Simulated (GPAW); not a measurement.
# Na2Au (I4/mcm) in GPAW: relaxation of cell and atoms with r2SCAN

Aim: the relaxation of cell and atoms of Na2Au with r2SCAN.

Everything below comes from runs of GPAW 26.7.0. Logs are shortened: lines on timing, memory, paths and dates and some standing lists are left out, and cuts for length are marked. The log counts tension as positive stress, the text compression.

## (1) Starting point

Symmetry: I4/mcm, No. 140, tetragonal system. Conventional cell: a = 7.417 Å, b = 7.417 Å, c = 5.522 Å, α = 90.00°, β = 90.00°, γ = 90.00°. Au (site symmetry 422) is surrounded by 2 Au at 2.76 Å and 8 Na at 3.12 Å. Na (site symmetry m2m) has 4 Au at 3.12 Å and 3 Na at 3.31 to 3.37 Å as nearest neighbours.

## (2) Relaxation of cell and atoms, r2SCAN

The input, run.py:

```python
import spglib
from ase import Atoms
from ase.filters import FrechetCellFilter
from ase.io import read, write
from ase.optimize import BFGS
from gpaw import GPAW, PW

atoms = read('Na2Au.cif')
cell, positions, numbers = spglib.find_primitive(
    (atoms.cell[:], atoms.get_scaled_positions(), atoms.numbers), symprec=1e-4)
atoms = Atoms(numbers, cell=cell, scaled_positions=positions, pbc=True)

calc = GPAW(mode=PW(800),
            xc='MGGA_X_R2SCAN+MGGA_C_R2SCAN',
            kpts={'size': (4, 4, 4), 'gamma': True},
            occupations={'name': 'fermi-dirac', 'width': 0.05},
            nbands=45,
            convergence={'density': 1e-06, 'energy': 1e-06, 'eigenstates': 1e-10},
            maxiter=150,
            txt='gpaw.txt')
atoms.calc = calc
opt = BFGS(FrechetCellFilter(atoms), trajectory='relax.traj', logfile='-')
done = opt.run(fmax=0.02, steps=40)
calc.write('gs.gpw')
write('result.traj', atoms)
print('Converged:', done)
print('Cell:', atoms.cell.cellpar().round(4))
print('Volume:', round(atoms.get_volume(), 4))
print(atoms.get_scaled_positions().round(5))
```

The input, Na2Au.cif:

```cif
data_Na2Au
_cell_length_a 7.41700000
_cell_length_b 7.41700000
_cell_length_c 5.52200000
_cell_angle_alpha 90.00000000
_cell_angle_beta 90.00000000
_cell_angle_gamma 90.00000000
_space_group_name_H-M_alt 'I4/mcm'
_space_group_name_Hall '-I 4 2c'
_space_group_IT_number 140
loop_
_space_group_symop_operation_xyz
'x,y,z'
'-x,-y,-z'
'-y,x,z'
'y,-x,-z'
'-x,-y,z'
'x,y,-z'
'y,-x,z'
'-y,x,-z'
'x,-y,-z+1/2'
'-x,y,z+1/2'
'-y,-x,-z+1/2'
'y,x,z+1/2'
'-x,y,-z+1/2'
'x,-y,z+1/2'
'y,x,-z+1/2'
'-y,-x,z+1/2'
'x+1/2,y+1/2,z+1/2'
'-x+1/2,-y+1/2,-z+1/2'
'-y+1/2,x+1/2,z+1/2'
'y+1/2,-x+1/2,-z+1/2'
'-x+1/2,-y+1/2,z+1/2'
'x+1/2,y+1/2,-z+1/2'
'y+1/2,-x+1/2,z+1/2'
'-y+1/2,x+1/2,-z+1/2'
'x+1/2,-y+1/2,-z'
'-x+1/2,y+1/2,z'
'-y+1/2,-x+1/2,-z'
'y+1/2,x+1/2,z'
'-x+1/2,y+1/2,-z'
'x+1/2,-y+1/2,z'
'y+1/2,x+1/2,-z'
'-y+1/2,-x+1/2,z'
loop_
_atom_site_label
_atom_site_type_symbol
_atom_site_symmetry_multiplicity
_atom_site_Wyckoff_symbol
_atom_site_fract_x
_atom_site_fract_y
_atom_site_fract_z
_atom_site_occupancy
Au1 Au 4 a 0.0000000000 0.0000000000 0.7500000000 1
Na1 Na 8 h 0.1580000000 0.3420000000 0.5000000000 1
```

Potentials or basis: GPAW PAW data sets (gpaw-data 1.2.1), pw.

Launch:

```bash
$ OMP_NUM_THREADS=1 python run.py
```

gpaw.txt:

```text
__  _  _
 | _ |_)|_||  |
 |__||  | ||/\| - 26.7.0

Input parameters:
  mode=PW(ecut=800.0),
  convergence={'density': 1e-06, 'energy': 1e-06, 'eigenstates': 1e-10},
  kpts=MonkhorstPack(size=(4, 4, 4), gamma=True),
  maxiter=150,
  nbands=45,
  occupations=Occupations(name='fermi-dirac', width=0.05),
  xc=XC(name='MGGA_X_R2SCAN+MGGA_C_R2SCAN')

Diagonalizing LCAO Hamiltonian
Converting LCAO to pw mode

        Au  Na

             Naa
        Au
               Na

Atoms  # Å, Bohr magnetons
|   | symbol |        x |         y |        z |    initial magnetic moments |
|---|--------|----------|-----------|----------|-----------------------------|
| 0 |     Au | 0.000000 | -0.000000 | 4.141500 | ( 0.0000,  0.0000,  0.0000) |
| 1 |     Au | 0.000000 |  0.000000 | 1.380500 | ( 0.0000,  0.0000,  0.0000) |
| 2 |     Na | 1.171886 |  2.536614 | 2.761000 | ( 0.0000,  0.0000,  0.0000) |
| 3 |     Na | 2.536614 |  1.171886 | 0.000000 | ( 0.0000,  0.0000,  0.0000) |
| 4 |     Na | 1.171886 |  4.880386 | 0.000000 | ( 0.0000,  0.0000,  0.0000) |
| 5 |     Na | 2.536614 | -1.171886 | 2.761000 | ( 0.0000,  0.0000,  0.0000) |

Unit cell  # Å
| periodic |         x |         y |         z |  lengths |     angles |
|----------|-----------|-----------|-----------|----------|------------|
|      yes | -3.708500 |  3.708500 |  2.761000 | 5.926978 | 102.533080 |
|      yes |  3.708500 | -3.708500 |  2.761000 | 5.926978 | 102.533080 |
|      yes |  3.708500 |  3.708500 | -2.761000 | 5.926978 | 124.471312 |

Number of symmetries: 8
Symmetry operations  # r_c * U_cc + t_c -> r_c
|   | kind |            matrix            |
|---|------|------------------------------|
| 0 |  C4  |  1, 1, 1,  0, 0,-1, -1, 0, 0 |
| 1 |  E   |  1, 0, 0,  0, 1, 0,  0, 0, 1 |
| 2 |  C2  |  0, 1, 0,  1, 0, 0, -1,-1,-1 |
| 3 |  S4  |  0, 0, 1, -1,-1,-1,  0, 1, 0 |
| 4 |  C4  |  0, 0,-1,  1, 1, 1,  0,-1, 0 |
| 5 |  σ   |  0,-1, 0, -1, 0, 0,  1, 1, 1 |
| 6 |  i   | -1, 0, 0,  0,-1, 0,  0, 0,-1 |
| 7 |  S4  | -1,-1,-1,  0, 0, 1,  1, 0, 0 |
[... 422 lines left out ...]
|         15 |        -2.498 |     2.000 |
|         16 |        -1.810 |     2.000 |
|         17 |        -1.616 |     2.000 |
|         18 |        -1.238 |     2.000 |
|         19 |        -1.183 |     2.000 |
|         20 |        -0.666 |     2.000 |
[... 8 lines left out ...]
|         29 |         5.818 |     0.000 |
|         30 |         5.972 |     0.000 |
|        ... |               |           |
|         44 |        17.967 |     0.000 |

No gap
No difference between direct/indirect transitions

Stress tensor  # eV/Ang^3
|         x |        y |         z |
|-----------|----------|-----------|
|  0.002162 | 0.000000 | -0.000000 |
|  0.000000 | 0.002162 |  0.000000 |
| -0.000000 | 0.000000 |  0.008713 |

Forces  # eV/Ang
|        x |        y |        z |
|----------|----------|----------|
|  0.00000 |  0.00000 | -0.00000 |  # Au   0
|  0.00000 |  0.00000 |  0.00000 |  # Au   1
|  0.20562 | -0.20562 | -0.00000 |  # Na   2
| -0.20562 |  0.20562 | -0.00000 |  # Na   3
|  0.20562 |  0.20562 | -0.00000 |  # Na   4
| -0.20562 | -0.20562 |  0.00000 |  # Na   5

Interpolating wave functions to new cell

        Au  Na

             Naa
        Au
               Na

Atoms  # Å, Bohr magnetons
|   | symbol |         x |         y |        z |    initial magnetic moments |
|---|--------|-----------|-----------|----------|-----------------------------|
| 0 |     Au |  0.000000 | -0.000000 | 4.081561 | ( 0.0000,  0.0000,  0.0000) |
| 1 |     Au | -0.000000 |  0.000000 | 1.360521 | ( 0.0000,  0.0000,  0.0000) |
| 2 |     Na |  1.248919 |  2.446179 | 2.721041 | ( 0.0000,  0.0000,  0.0000) |
| 3 |     Na |  2.446179 |  1.248919 | 0.000000 | ( 0.0000,  0.0000,  0.0000) |
| 4 |     Na |  1.248919 |  4.944017 | 0.000000 | ( 0.0000,  0.0000,  0.0000) |
| 5 |     Na |  2.446179 | -1.248919 | 2.721041 | ( 0.0000,  0.0000,  0.0000) |

Unit cell  # Å
| periodic |         x |         y |         z |  lengths |     angles |
|----------|-----------|-----------|-----------|----------|------------|
|      yes | -3.695098 |  3.695098 |  2.721041 | 5.891652 | 102.315960 |
|      yes |  3.695098 | -3.695098 |  2.721041 | 5.891652 | 102.315960 |
|      yes |  3.695098 |  3.695098 | -2.721041 | 5.891652 | 124.987304 |

Number of symmetries: 8
Symmetry operations  # r_c * U_cc + t_c -> r_c
|   | kind |            matrix            |
|---|------|------------------------------|
| 0 |  C4  |  1, 1, 1,  0, 0,-1, -1, 0, 0 |
| 1 |  E   |  1, 0, 0,  0, 1, 0,  0, 0, 1 |
| 2 |  C2  |  0, 1, 0,  1, 0, 0, -1,-1,-1 |
| 3 |  S4  |  0, 0, 1, -1,-1,-1,  0, 1, 0 |
| 4 |  C4  |  0, 0,-1,  1, 1, 1,  0,-1, 0 |
| 5 |  σ   |  0,-1, 0, -1, 0, 0,  1, 1, 1 |
| 6 |  i   | -1, 0, 0,  0,-1, 0,  0, 0,-1 |
| 7 |  S4  | -1,-1,-1,  0, 0, 1,  1, 0, 0 |
[... 204 lines left out ...]
Forces  # eV/Ang
|        x |        y |        z |
|----------|----------|----------|
|  0.00000 |  0.00000 |  0.00001 |  # Au   0
|  0.00000 |  0.00000 | -0.00001 |  # Au   1
|  0.02375 | -0.02375 |  0.00000 |  # Na   2
| -0.02375 |  0.02375 | -0.00000 |  # Na   3
|  0.02375 |  0.02375 | -0.00000 |  # Na   4
| -0.02375 | -0.02375 |  0.00000 |  # Na   5

Interpolating wave functions to new cell

        Au  Na

             Naa
        Au
               Na

Atoms  # Å, Bohr magnetons
|   | symbol |         x |         y |        z |    initial magnetic moments |
|---|--------|-----------|-----------|----------|-----------------------------|
| 0 |     Au |  0.000000 | -0.000000 | 4.080712 | ( 0.0000,  0.0000,  0.0000) |
| 1 |     Au | -0.000000 |  0.000000 | 1.360238 | ( 0.0000,  0.0000,  0.0000) |
| 2 |     Na |  1.251781 |  2.443353 | 2.720475 | ( 0.0000,  0.0000,  0.0000) |
| 3 |     Na |  2.443353 |  1.251781 | 0.000000 | ( 0.0000,  0.0000,  0.0000) |
| 4 |     Na |  1.251781 |  4.946916 | 0.000000 | ( 0.0000,  0.0000,  0.0000) |
| 5 |     Na |  2.443353 | -1.251781 | 2.720475 | ( 0.0000,  0.0000,  0.0000) |

Unit cell  # Å
| periodic |         x |         y |         z |  lengths |     angles |
|----------|-----------|-----------|-----------|----------|------------|
|      yes | -3.695134 |  3.695134 |  2.720475 | 5.891436 | 102.311669 |
|      yes |  3.695134 | -3.695134 |  2.720475 | 5.891436 | 102.311669 |
|      yes |  3.695134 |  3.695134 | -2.720475 | 5.891436 | 124.997539 |

Number of symmetries: 8
Symmetry operations  # r_c * U_cc + t_c -> r_c
|   | kind |            matrix            |
|---|------|------------------------------|
| 0 |  C4  |  1, 1, 1,  0, 0,-1, -1, 0, 0 |
| 1 |  E   |  1, 0, 0,  0, 1, 0,  0, 0, 1 |
| 2 |  C2  |  0, 1, 0,  1, 0, 0, -1,-1,-1 |
| 3 |  S4  |  0, 0, 1, -1,-1,-1,  0, 1, 0 |
| 4 |  C4  |  0, 0,-1,  1, 1, 1,  0,-1, 0 |
| 5 |  σ   |  0,-1, 0, -1, 0, 0,  1, 1, 1 |
| 6 |  i   | -1, 0, 0,  0,-1, 0,  0, 0,-1 |
| 7 |  S4  | -1,-1,-1,  0, 0, 1,  1, 0, 0 |
[... 132 lines left out ...]
SCF iterations
|iter     | |      energy | eigst |  dens |
|---------|-|-------------|-------|-------|
|iter:   1| |  -64.621777 | -0.91 |       |
|iter:   2| |  -54.438516 | -1.19 | -1.98 |
|iter:   3| |  -54.444885 | -3.17 | -2.97 |
|iter:   4| |  -54.444898 | -4.44 | -3.11 |
|iter:   5| |  -54.444915c| -5.60 | -3.32 |
|iter:   6| |  -54.444925c| -6.51 | -3.50 |
|iter:   7| |  -54.444939c| -6.37 | -3.68 |
|iter:   8| |  -54.444941c| -7.50 | -4.12 |
|iter:   9| |  -54.444943c| -7.48 | -4.19 |
|iter:  10| |  -54.444943c| -8.76 | -4.27 |
|iter:  11| |  -54.444943c| -8.75 | -4.30 |
|iter:  12| |  -54.444942c| -7.71 | -4.37 |
|iter:  13| |  -54.444942c| -8.32 | -4.64 |
|iter:  14| |  -54.444942c| -9.64 | -5.22 |
|iter:  15| |  -54.444942c|-10.12c| -5.64 |
|iter:  16| |  -54.444942c|-10.64c| -6.57c|

Converged in 16 steps
Energy contributions relative to reference atoms: (reference = -1050870.984209)

Energy contributions:
  Kinetic:          24.510044
  Coulomb:         -23.820094
  Zero:              0.292830
  External:          0.000000
  Xc:              -55.421293
  Entropy:          -0.012859
  Spinorbit:         0.000000
  ----------------------------
  Free energy:     -54.451372
  Extrapolated:    -54.444942

dipole moment: (-25.551013, -25.551013, 18.811411)  # |e|*Ang
[... 215 lines left out ...]
SCF iterations
|iter     | |      energy | eigst |  dens |
|---------|-|-------------|-------|-------|
|iter:   1| |  -64.610456 | -0.88 |       |
|iter:   2| |  -54.440284 | -1.20 | -1.98 |
|iter:   3| |  -54.446446 | -3.16 | -2.69 |
|iter:   4| |  -54.445961 | -4.34 | -2.77 |
|iter:   5| |  -54.445978 | -4.97 | -3.03 |
|iter:   6| |  -54.445988c| -5.82 | -3.16 |
|iter:   7| |  -54.446019c| -5.73 | -3.39 |
|iter:   8| |  -54.446020c| -6.98 | -3.81 |
|iter:   9| |  -54.446019c| -7.03 | -3.96 |
|iter:  10| |  -54.446019c| -8.71 | -4.17 |
|iter:  11| |  -54.446019c| -8.85 | -4.20 |
|iter:  12| |  -54.446019c| -7.88 | -4.26 |
|iter:  13| |  -54.446019c| -7.82 | -4.51 |
|iter:  14| |  -54.446019c| -9.05 | -5.21 |
|iter:  15| |  -54.446019c|-10.02c| -5.83 |
|iter:  16| |  -54.446019c|-10.66c| -6.21c|

Converged in 16 steps
Energy contributions relative to reference atoms: (reference = -1050870.984209)

Energy contributions:
  Kinetic:          24.512242
  Coulomb:         -23.819734
  Zero:              0.292815
  External:          0.000000
  Xc:              -55.424915
  Entropy:          -0.012854
  Spinorbit:         0.000000
  ----------------------------
  Free energy:     -54.452446
  Extrapolated:    -54.446019

dipole moment: (-25.560365, -25.560365, 18.816357)  # |e|*Ang
[... 760 lines left out ...]
|         15 |        -2.578 |     2.000 |
|         16 |        -1.880 |     2.000 |
|         17 |        -1.671 |     2.000 |
|         18 |        -1.265 |     2.000 |
|         19 |        -1.242 |     2.000 |
|         20 |        -0.704 |     2.000 |
[... 8 lines left out ...]
|         29 |         5.887 |     0.000 |
|         30 |         6.141 |     0.000 |
|        ... |               |           |
|         44 |        17.303 |     0.000 |

No gap
No difference between direct/indirect transitions

Stress tensor  # eV/Ang^3
|         x |         y |        z |
|-----------|-----------|----------|
| -0.000626 |  0.000000 | 0.000000 |
|  0.000000 | -0.000626 | 0.000000 |
|  0.000000 |  0.000000 | 0.000065 |

Forces  # eV/Ang
|        x |        y |        z |
|----------|----------|----------|
|  0.00000 |  0.00000 | -0.00002 |  # Au   0
|  0.00000 |  0.00000 |  0.00002 |  # Au   1
| -0.00611 |  0.00611 | -0.00000 |  # Na   2
|  0.00611 | -0.00611 |  0.00000 |  # Na   3
| -0.00611 | -0.00611 | -0.00000 |  # Na   4
|  0.00611 |  0.00611 |  0.00000 |  # Na   5

# Writing to gs.gpw (mode='')
```

It took 28 min on 1 thread of Intel Xeon 6975P-C (Granite Rapids), shared host; peak memory 1.7 GiB.

What came out:

* Free energy: -54.4566 eV
* Relaxed volume: 25.09 Å³/atom
* Relaxed cell: a = 5.916 Å, b = 5.916 Å, c = 5.916 Å, α = 102.36°, β = 102.36°, γ = 124.87°
* Space group after relaxing (to 0.05 Å): I4/mcm (No. 140)
* Energy gained by relaxing: 14.4 meV/atom
* Ionic steps: 8
* Pressure after relaxing: 0.1 GPa
* Largest force after relaxing: 0.009 eV/Å
* Band gap on the k mesh: none (metal or under the smearing width)

Forces on the atoms (eV/Å):
```
Au   0.000  0.000  0.000
Au   0.000  0.000  0.000
Na  -0.006  0.006  0.000
Na   0.006 -0.006  0.000
Na  -0.006 -0.006  0.000
Na   0.006  0.006  0.000
```

The path:
| step | energy change (eV) | largest force (eV/Å) | pressure (GPa) | volume (Å³) |
| --- | --- | --- | --- | --- |
| 1 | 0.0000 | 0.3015 | -0.73 | 151.89 |
| 2 | -0.0059 | 0.2908 | -0.70 | 151.76 |
| 3 | -0.0809 | 0.0336 | 0.42 | 148.61 |
| 4 | -0.0812 | 0.0254 | 0.45 | 148.58 |
| 5 | -0.0823 | 0.0082 | 0.45 | 148.72 |
| 6 | -0.0840 | 0.0077 | 0.37 | 149.21 |
| 7 | -0.0856 | 0.0144 | 0.19 | 150.04 |
| 8 | -0.0864 | 0.0086 | 0.06 | 150.55 |

Final structure:
```cif
data_structure
_symmetry_space_group_name_H-M 'P 1'
_symmetry_Int_Tables_number 1
_cell_length_a 5.9155
_cell_length_b 5.9155
_cell_length_c 5.9155
_cell_angle_alpha 102.363
_cell_angle_beta 102.363
_cell_angle_gamma 124.875
_cell_volume 150.55
loop_
_atom_site_label
_atom_site_type_symbol
_atom_site_fract_x
_atom_site_fract_y
_atom_site_fract_z
_atom_site_occupancy
Au1 Au 0.75000 0.75000 0.00000 1
Au2 Au 0.25000 0.25000 0.00000 1
Na1 Na 0.82828 0.67172 0.50000 1
Na2 Na 0.17172 0.32828 0.50000 1
Na3 Na 0.67172 0.17172 0.84344 1
Na4 Na 0.32828 0.82828 0.15656 1
```

Caveat: the k mesh is coarse; with these Cu and Au data sets, volumes or pressures lay over 1.5 % or 2 GPa off other programs in two to four cells of ten; the real-space grid changes only in steps as the cell moves; the PAW data sets were made with another functional, which shifts forces and pressure a little.
